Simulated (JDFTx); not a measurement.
# CoO (R3m) in JDFTx: equation of state

How stiff is CoO in PBEsol, and what volume does it want? The cell is scaled to several volumes.

All numbers are computed with JDFTx 1.7.0 (patched build); they aren't measurements. Logs are shortened: lines on timing, memory, paths and dates and some standing lists are left out, and cuts for length are marked. The log counts tension as positive stress, the text compression.

**1. The crystal as given**

It takes space group R3m (No. 160, trigonal). Conventional cell: a = 3.204 Å, b = 3.204 Å, c = 7.699 Å, α = 90.00°, β = 90.00°, γ = 120.00°. Co (site symmetry 3m) is surrounded by 4 O at 1.91 to 1.96 Å. Around O (site symmetry 3m) lie 4 Co at 1.91 to 1.96 Å.

Measurements of this composition are mostly on another form, of space group No. 225.

**2. Equation of state, PBEsol, collinear spin, ferromagnetic start, 10.73 Å³/atom (volume scaled by 0.94)**

The input, CoO.in:

```
lattice \
    2.9659483962    -2.9659483962     0.0000000000 \
    1.7123911050     1.7123911050    -3.4247822099 \
    4.7509212052     4.7509212052     4.7509212052
coords-type Lattice
ion Co     0.9989783200     0.9989783200     0.9989783200 1
ion O      0.7510210300     0.7510210300     0.7510210300 1

ion-species pseudo/Co.upf
ion-species pseudo/O.upf
elec-cutoff 48 384
elec-ex-corr gga-PBEsol
kpoint-folding 10 10 10
elec-smearing Fermi 0.0018374661
elec-n-bands 19
spintype z-spin
initial-magnetic-moments Co 2
elec-initial-magnetization 2 no
electronic-SCF nIterations 100 energyDiffThreshold 1e-09
electronic-minimize nIterations 30 energyDiffThreshold 1e-7
forces-output-coords Cartesian

dump-name run.$VAR
dump End Ecomponents EigStats BandEigs Kpoints Forces Stress
```

Potentials or basis: PseudoDojo-SR-PBEsol-0.4.1-standard with smoothed tails.

Started as:

```
jdftx -c 1 -i CoO.in -o CoO.out
```

Log:

```text
*************** JDFTx 1.7.0 (patched build) ***************

Input parsed successfully to the following command list (including defaults):
[... the input with its defaults ...]

---------- Setting up symmetries ----------

Found 12 point-group symmetries of the bravais lattice
Found 6 space-group symmetries with basis
Applied RMS atom displacement 0 bohrs to make symmetries exact.

---------- Initializing the Grid ----------
R =
[      2.96595     -2.96595            0  ]
[      1.71239      1.71239     -3.42478  ]
[      4.75092      4.75092      4.75092  ]
unit cell volume = 144.776
G =
[    1.05922   0.611541    0.44084  ]
[   -1.05922   0.611541    0.44084  ]
[ -1.04302e-17   -1.22308    0.44084  ]
Minimum fftbox size, Smin = [  52  52  52  ]
Chosen fftbox size, S = [  54  54  54  ]

---------- Initializing tighter grid for wavefunction operations ----------
R =
[      2.96595     -2.96595            0  ]
[      1.71239      1.71239     -3.42478  ]
[      4.75092      4.75092      4.75092  ]
unit cell volume = 144.776
G =
[    1.05922   0.611541    0.44084  ]
[   -1.05922   0.611541    0.44084  ]
[ -1.04302e-17   -1.22308    0.44084  ]
Minimum fftbox size, Smin = [  40  40  40  ]
Chosen fftbox size, S = [  40  40  40  ]

---------- Exchange Correlation functional ----------
Initalized PBEsol GGA exchange.
Initalized PBEsol GGA correlation.

---------- Setting up pseudopotentials ----------
Width of ionic core gaussian charges (only for fluid interactions / plotting) set to 0

Reading pseudopotential file 'pseudo/Co.upf':
  'Co' pseudopotential, 'PBESOL' functional
  Generated using ONCVPSP code by D. R. Hamann
  17 valence electrons, 4 orbitals, 6 projectors, 1001 radial grid points, with lMax = 2
    3S    l: 0   occupation:  2.0   eigenvalue: -3.753490
    3P    l: 1   occupation:  6.0   eigenvalue: -2.407467
    3D    l: 2   occupation:  7.0   eigenvalue: -0.302441
    4S    l: 0   occupation:  2.0   eigenvalue: -0.201732
  Core radius for overlap checks: 1.60 bohrs.

Reading pseudopotential file 'pseudo/O.upf':
  'O' pseudopotential, 'PBESOL' functional
  Generated using ONCVPSP code by D. R. Hamann
  6 valence electrons, 2 orbitals, 5 projectors, 936 radial grid points, with lMax = 2
    2S    l: 0   occupation:  2.0   eigenvalue: -0.874950
    2P    l: 1   occupation:  4.0   eigenvalue: -0.329796
  Core radius for overlap checks: 1.39 bohrs.

Initialized 2 species with 2 total atoms.

Folded 1 k-points by 10x10x10 to 1000 k-points.

---------- Setting up k-points, bands, fillings ----------
Adding inversion symmetry to k-mesh for non-inversion-symmetric unit cell.
Reduced to 116 k-points under symmetry.
Computing the number of bands and number of electrons
Calculating initial fillings.
nElectrons:  23.000000   nBands: 19   nStates: 232

----- Setting up reduced wavefunction bases (one per k-point) -----
average nbasis = 2299.775 , ideal nbasis = 2299.596

---------- Setting up ewald sum ----------
Optimum gaussian width for ewald sums = 1.890880 bohr.
Real space sum over 1331 unit cells with max indices [  5  5  5  ]
Reciprocal space sum over 2197 terms with max indices [  6  6  6  ]

---------- Allocating electronic variables ----------
Initializing wave functions:  linear combination of atomic orbitals
Note: number of bands (19) exceeds available atomic orbitals (14)
Co (M=2) pseudo-atom majority spin occupations:   s ( 1 0.5 )  p ( 3 )  d ( 5 )
Co (M=2) pseudo-atom minority spin occupations:   s ( 1 0 )  p ( 3 )  d ( 3.5 )
O pseudo-atom occupations:   s ( 2 )  p ( 4 )
	FillingsUpdate:  mu: +1.025024167  nElectrons: 23.000000  magneticMoment: [ Abs: 0.12019  Tot: +0.11998 ]
LCAOMinimize: Iter:   0  F: -150.9599387768511747  |grad|_K:  1.233e-02  alpha:  1.000e+00
	FillingsUpdate:  mu: +1.024038770  nElectrons: 23.000000  magneticMoment: [ Abs: 0.19665  Tot: +0.19665 ]
LCAOMinimize: Iter:   1  F: -155.0628135760238990  |grad|_K:  9.284e-03  alpha:  2.988e-01  linmin: -1.930e-01  cgtest:  5.724e-01
LCAOMinimize: 	Predicted alpha/alphaT>3.000000, increasing alphaT to 8.965257e-01.
[... 29 lines of inner loops ...]
LCAOMinimize: Iter:  15  F: -158.3331021434513843  |grad|_K:  1.622e-06  alpha:  1.293e+00  linmin: -8.574e-04  cgtest:  5.299e-03
	FillingsUpdate:  mu: +0.466607360  nElectrons: 23.000000  magneticMoment: [ Abs: 2.37701  Tot: +2.37332 ]
LCAOMinimize: Iter:  16  F: -158.3331021709196307  |grad|_K:  5.579e-07  alpha:  2.489e-01  linmin: -2.547e-05  cgtest: -2.624e-03
LCAOMinimize: Converged (|Delta F|<1.000000e-06 for 2 iters).

-------- Electronic minimization -----------
Will mix electronic density at each iteration.
	FillingsUpdate:  mu: +0.466607360  nElectrons: 23.000000  magneticMoment: [ Abs: 2.37701  Tot: +2.37332 ]
	FillingsUpdate:  mu: +0.463265823  nElectrons: 23.000000  magneticMoment: [ Abs: 2.37701  Tot: +2.37332 ]
SCF: Cycle:  0   F: -158.366494735977824   dF: -3.339e-02   |Residual|: 1.050e-01   |deigs|: 6.187e-02
	FillingsUpdate:  mu: +0.442112640  nElectrons: 23.000000  magneticMoment: [ Abs: 2.38028  Tot: +2.37214 ]
SCF: Cycle:  1   F: -158.370988019933009   dF: -4.493e-03   |Residual|: 3.495e-02   |deigs|: 2.131e-02
	FillingsUpdate:  mu: +0.447675718  nElectrons: 23.000000  magneticMoment: [ Abs: 2.38183  Tot: +2.37400 ]
SCF: Cycle:  2   F: -158.371366479433163   dF: -3.785e-04   |Residual|: 3.280e-02   |deigs|: 5.956e-03
	FillingsUpdate:  mu: +0.446668723  nElectrons: 23.000000  magneticMoment: [ Abs: 2.42668  Tot: +2.42118 ]
SCF: Cycle:  3   F: -158.371915990478271   dF: -5.495e-04   |Residual|: 1.284e-02   |deigs|: 2.094e-03
	FillingsUpdate:  mu: +0.448077494  nElectrons: 23.000000  magneticMoment: [ Abs: 2.49612  Tot: +2.48695 ]
SCF: Cycle:  4   F: -158.371954573899501   dF: -3.858e-05   |Residual|: 4.964e-03   |deigs|: 1.270e-03
	FillingsUpdate:  mu: +0.448225280  nElectrons: 23.000000  magneticMoment: [ Abs: 2.51615  Tot: +2.50647 ]
SCF: Cycle:  5   F: -158.371959408869600   dF: -4.835e-06   |Residual|: 2.524e-03   |deigs|: 2.869e-04
	FillingsUpdate:  mu: +0.448221034  nElectrons: 23.000000  magneticMoment: [ Abs: 2.52483  Tot: +2.51509 ]
SCF: Cycle:  6   F: -158.371960443145213   dF: -1.034e-06   |Residual|: 7.351e-04   |deigs|: 1.300e-04
	FillingsUpdate:  mu: +0.448214193  nElectrons: 23.000000  magneticMoment: [ Abs: 2.52617  Tot: +2.51608 ]
SCF: Cycle:  7   F: -158.371960551188806   dF: -1.080e-07   |Residual|: 2.002e-04   |deigs|: 3.697e-05
	FillingsUpdate:  mu: +0.448232346  nElectrons: 23.000000  magneticMoment: [ Abs: 2.52650  Tot: +2.51642 ]
SCF: Cycle:  8   F: -158.371960593833393   dF: -4.264e-08   |Residual|: 1.161e-04   |deigs|: 1.240e-04
	FillingsUpdate:  mu: +0.448246255  nElectrons: 23.000000  magneticMoment: [ Abs: 2.52677  Tot: +2.51670 ]
SCF: Cycle:  9   F: -158.371960603862902   dF: -1.003e-08   |Residual|: 4.750e-05   |deigs|: 9.793e-05
	FillingsUpdate:  mu: +0.448247720  nElectrons: 23.000000  magneticMoment: [ Abs: 2.52698  Tot: +2.51690 ]
SCF: Cycle: 10   F: -158.371960606387916   dF: -2.525e-09   |Residual|: 1.671e-05   |deigs|: 3.576e-05
	FillingsUpdate:  mu: +0.448247895  nElectrons: 23.000000  magneticMoment: [ Abs: 2.52705  Tot: +2.51696 ]
SCF: Cycle: 11   F: -158.371960607055684   dF: -6.678e-10   |Residual|: 8.754e-06   |deigs|: 5.299e-05
	FillingsUpdate:  mu: +0.448249141  nElectrons: 23.000000  magneticMoment: [ Abs: 2.52710  Tot: +2.51700 ]
SCF: Cycle: 12   F: -158.371960607232211   dF: -1.765e-10   |Residual|: 7.012e-06   |deigs|: 2.676e-05
SCF: Converged (|Delta E|<1.000000e-09 for 2 iters).

Setting wave functions to eigenvectors of Hamiltonian

# Stress tensor in Cartesian coordinates [Eh/a0^3]:
[  0.000112366            0            0  ]
[            0  0.000112366            0  ]
[            0            0 -9.18075e-05  ]

# Ionic positions in lattice coordinates:
ion Co   0.998978320000000   0.998978320000000   0.998978320000000 1
ion O   0.751021030000000   0.751021030000000   0.751021030000000 1

# Forces in Cartesian coordinates:
force Co   0.000000000000000  -0.000000000000000   0.005587033277979 1
force O   0.000000000000000  -0.000000000000000  -0.005581054866044 1

# Energy components:
   Eewald =      -99.1789935720382942
       EH =       51.0936178707069644
     Eloc =     -146.5765874341631161
      Enl =      -21.7548051729560861
      Exc =      -31.9310307194949274
 Exc_core =       10.9079090981735334
       KE =       79.0687962699098250
-------------------------------------
     Etot =     -158.3710936598620549
       TS =        0.0008669473701472
-------------------------------------
        F =     -158.3719606072322108

IonicMinimize: Iter:   0  F: -158.371960607232211  |grad|_K:  3.224e-03
IonicMinimize: None of the convergence criteria satisfied after 0 iterations.

#--- Lowdin population analysis ---
# oxidation-state Co +1.042
# magnetic-moments Co +2.135
# oxidation-state O -0.879
# magnetic-moments O +0.382

Dumping 'run.eigStats' ...
	eMin: -3.079556 at state 0 ( [ +0.000000 +0.000000 +0.000000 ] spin 1 )
	HOMO: +0.448239 at state 177 ( [ +0.100000 +0.500000 +0.500000 ] spin -1 )
	mu  : +0.448249
	LUMO: +0.448582 at state 79 ( [ +0.200000 +0.300000 +0.300000 ] spin 1 )
	eMax: +1.353865 at state 206 ( [ +0.200000 +0.500000 +0.500000 ] spin -1 )
	HOMO-LUMO gap: +0.000343
	Optical gap  : +0.003251 at state 3 ( [ +0.000000 +0.000000 +0.300000 ] spin 1 )
Done!
```

Wall time 5.3 min (1 thread of Intel Xeon 6975P-C (Granite Rapids), shared host); peak memory 0.47 GiB.

Results:

| Property | Result |
| --- | --- |
| Free energy | -4309.5206 eV |
| Pressure | -1.3 GPa |
| Largest force | 0.287 eV/Å |
| Band gap on the k mesh | none (metal or under the smearing width) |
| Net moment | 2.52 μB per cell |
| Absolute moment | 2.53 μB per cell |
| Site moments | Co +2.13; O +0.38 μB |
| Loewdin charges | Co +1.04; O -0.88 e |

Caveat: a cell with one magnetic atom can't hold antiferromagnetic order, which such compounds often take; semilocal functionals often make such compounds metallic where correlation or magnetic order opens a gap, which also shifts bond lengths.

**3. Equation of state, PBEsol, collinear spin, ferromagnetic start, 10.96 Å³/atom (volume scaled by 0.96)**

Edit CoO.in of step 2 so:

```diff
@@ -1,5 +1,5 @@
 lattice \
-    2.9659483962    -2.9659483962     0.0000000000 \
-    1.7123911050     1.7123911050    -3.4247822099 \
-    4.7509212052     4.7509212052     4.7509212052
+    2.9868360450    -2.9868360450     0.0000000000 \
+    1.7244505946     1.7244505946    -3.4489011892 \
+    4.7843794990     4.7843794990     4.7843794990
 coords-type Lattice
@@ -23,2 +23,2 @@
 dump-name run.$VAR
-dump End Ecomponents EigStats BandEigs Kpoints Forces Stress
+dump End Ecomponents EigStats BandEigs Kpoints Forces Stress ElecDensity Dtot
```

Potentials or basis: PseudoDojo-SR-PBEsol-0.4.1-standard with smoothed tails.

Started as:

```
jdftx -c 1 -i CoO.in -o CoO.out
```

Wall time 6.3 min (1 thread of Intel Xeon 6975P-C (Granite Rapids), shared host); peak memory 0.47 GiB.

Results (log left out):

| Quantity | Value |
| --- | --- |
| Free energy | -4309.5142 eV |
| Pressure | -3.3 GPa |
| Largest force | 0.258 eV/Å |
| Band gap on the k mesh | none (metal or under the smearing width) |
| Net moment | 2.67 μB per cell |
| Absolute moment | 2.68 μB per cell |
| Site moments | Co +2.25; O +0.41 μB |
| Loewdin charges | Co +1.06; O -0.90 e |

Caveat: a cell with one magnetic atom can't hold antiferromagnetic order, which such compounds often take; semilocal functionals often make such compounds metallic where correlation or magnetic order opens a gap, which also shifts bond lengths.

**4. Equation of state, PBEsol, collinear spin, ferromagnetic start, 11.18 Å³/atom (volume scaled by 0.98)**

Edit CoO.in of step 3 so:

```diff
@@ -1,5 +1,5 @@
 lattice \
-    2.9868360450    -2.9868360450     0.0000000000 \
-    1.7244505946     1.7244505946    -3.4489011892 \
-    4.7843794990     4.7843794990     4.7843794990
+    3.0074355653    -3.0074355653     0.0000000000 \
+    1.7363437332     1.7363437332    -3.4726874664 \
+    4.8173762624     4.8173762624     4.8173762624
 coords-type Lattice
```

Started as:

```
jdftx -c 1 -i CoO.in -o CoO.out
```

Run time: 5.7 min. Hardware: 1 thread of Intel Xeon 6975P-C (Granite Rapids), shared host; peak memory 0.48 GiB.

Results (log left out):

```
Free energy            : -4309.5017 eV
Pressure               : -5.5 GPa
Largest force          : 0.236 eV/Å
Band gap on the k mesh : none (metal or under the smearing width)
Net moment             : 2.77 μB per cell
Absolute moment        : 2.78 μB per cell
Site moments           : Co +2.34; O +0.44 μB
Loewdin charges        : Co +1.07; O -0.91 e
```

Caveat: a cell with one magnetic atom can't hold antiferromagnetic order, which such compounds often take; semilocal functionals often make such compounds metallic where correlation or magnetic order opens a gap, which also shifts bond lengths.

**5. Equation of state, PBEsol, collinear spin, ferromagnetic start, 11.41 Å³/atom**

Edit CoO.in of step 4 so:

```diff
@@ -1,5 +1,5 @@
 lattice \
-    3.0074355653    -3.0074355653     0.0000000000 \
-    1.7363437332     1.7363437332    -3.4726874664 \
-    4.8173762624     4.8173762624     4.8173762624
+    3.0277566923    -3.0277566923     0.0000000000 \
+    1.7480761413     1.7480761413    -3.4961522826 \
+    4.8499270895     4.8499270895     4.8499270895
 coords-type Lattice
```

Started as:

```
jdftx -c 1 -i CoO.in -o CoO.out
```

Wall time 6.4 min (1 thread of Intel Xeon 6975P-C (Granite Rapids), shared host); peak memory 0.48 GiB.

It converged, with:

```yaml
Free_energy: -4309.4830 eV
Pressure: -7.7 GPa
Largest_force: 0.217 eV/Å
Band_gap_on_the_k_mesh: none (metal or under the smearing width)
Net_moment: 2.85 μB per cell
Absolute_moment: 2.86 μB per cell
Site_moments: Co +2.40; O +0.45 μB
Loewdin_charges: Co +1.08; O -0.92 e
```

Caveat: a cell with one magnetic atom can't hold antiferromagnetic order, which such compounds often take; semilocal functionals often make such compounds metallic where correlation or magnetic order opens a gap, which also shifts bond lengths.

**6. Equation of state, PBEsol, collinear spin, ferromagnetic start, 11.64 Å³/atom (volume scaled by 1.02)**

Edit CoO.in of step 5 so:

```diff
@@ -1,5 +1,5 @@
 lattice \
-    3.0277566923    -3.0277566923     0.0000000000 \
-    1.7480761413     1.7480761413    -3.4961522826 \
-    4.8499270895     4.8499270895     4.8499270895
+    3.0478086455    -3.0478086455     0.0000000000 \
+    1.7596531419     1.7596531419    -3.5193062837 \
+    4.8820467480     4.8820467480     4.8820467480
 coords-type Lattice
```

Potentials or basis: PseudoDojo-SR-PBEsol-0.4.1-standard with smoothed tails.

Started as:

```
jdftx -c 1 -i CoO.in -o CoO.out
```

Run time: 6.6 min. Hardware: 1 thread of Intel Xeon 6975P-C (Granite Rapids), shared host; peak memory 0.49 GiB.

The run converged. Its results:

| Quantity | Value |
| --- | --- |
| Free energy | -4309.4580 eV |
| Pressure | -9.9 GPa |
| Largest force | 0.202 eV/Å |
| Band gap on the k mesh | none (metal or under the smearing width) |
| Net moment | 2.90 μB per cell |
| Absolute moment | 2.91 μB per cell |
| Site moments | Co +2.44; O +0.46 μB |
| Loewdin charges | Co +1.08; O -0.92 e |

Caveat: a cell with one magnetic atom can't hold antiferromagnetic order, which such compounds often take; semilocal functionals often make such compounds metallic where correlation or magnetic order opens a gap, which also shifts bond lengths.

**7. Equation of state, PBEsol, collinear spin, ferromagnetic start, 11.87 Å³/atom (volume scaled by 1.04)**

Edit CoO.in of step 6 so:

```diff
@@ -1,5 +1,5 @@
 lattice \
-    3.0478086455    -3.0478086455     0.0000000000 \
-    1.7596531419     1.7596531419    -3.5193062837 \
-    4.8820467480     4.8820467480     4.8820467480
+    3.0676001652    -3.0676001652     0.0000000000 \
+    1.7710797812     1.7710797812    -3.5421595624 \
+    4.9137492385     4.9137492385     4.9137492385
 coords-type Lattice
```

Started as:

```
jdftx -c 1 -i CoO.in -o CoO.out
```

It took 7.4 min on 1 thread of Intel Xeon 6975P-C (Granite Rapids), shared host; peak memory 0.49 GiB.

It converged, with:

```yaml
Free_energy: -4309.4271 eV
Pressure: -11.9 GPa
Largest_force: 0.186 eV/Å
Band_gap_on_the_k_mesh: none (metal or under the smearing width)
Net_moment: 2.94 μB per cell
Absolute_moment: 2.95 μB per cell
Site_moments: Co +2.47; O +0.47 μB
Loewdin_charges: Co +1.09; O -0.93 e
```

Caveat: a cell with one magnetic atom can't hold antiferromagnetic order, which such compounds often take; semilocal functionals often make such compounds metallic where correlation or magnetic order opens a gap, which also shifts bond lengths.

**8. Equation of state, PBEsol, collinear spin, ferromagnetic start, 12.10 Å³/atom (volume scaled by 1.06)**

Edit CoO.in of step 7 so:

```diff
@@ -1,5 +1,5 @@
 lattice \
-    3.0676001652    -3.0676001652     0.0000000000 \
-    1.7710797812     1.7710797812    -3.5421595624 \
-    4.9137492385     4.9137492385     4.9137492385
+    3.0871395465    -3.0871395465     0.0000000000 \
+    1.7823608483     1.7823608483    -3.5647216965 \
+    4.9450478482     4.9450478482     4.9450478482
 coords-type Lattice
```

Started as:

```
jdftx -c 1 -i CoO.in -o CoO.out
```

It took 6.7 min on 1 thread of Intel Xeon 6975P-C (Granite Rapids), shared host; peak memory 0.5 GiB.

The run converged. Its results:

```
Free energy            : -4309.3906 eV
Pressure               : -13.8 GPa
Largest force          : 0.168 eV/Å
Band gap on the k mesh : none (metal or under the smearing width)
Net moment             : 2.96 μB per cell
Absolute moment        : 2.97 μB per cell
Site moments           : Co +2.49; O +0.47 μB
Loewdin charges        : Co +1.09; O -0.93 e
```

Caveat: a cell with one magnetic atom can't hold antiferromagnetic order, which such compounds often take; semilocal functionals often make such compounds metallic where correlation or magnetic order opens a gap, which also shifts bond lengths.

**9. Equation of state, PBEsol, collinear spin, ferromagnetic start**

Potentials or basis: PseudoDojo-SR-PBEsol-0.4.1-standard with smoothed tails.

This step only gathers the single runs of the series.

Results:

```
Equilibrium volume                        : 10.61 Å³/atom (rough: see the caveat)
Bulk modulus at fixed shape and positions : 102 GPa (rough)
```

Energy against volume, from the lowest point:
```
volume (Å³/atom)  energy (meV/atom)
          10.727               0.00
          10.955               3.21
          11.183               9.43
          11.411              18.79
          11.640              31.27
          11.868              46.74
          12.096              65.00
```

Caveat: the minimum lies near or beyond the end of the volumes run; the fit is doubtful: noisy points or a state that changes with volume; the cell was scaled at fixed shape and fractional positions, which overstates the stiffness of a crystal with free parameters, most of all of layers and chains.
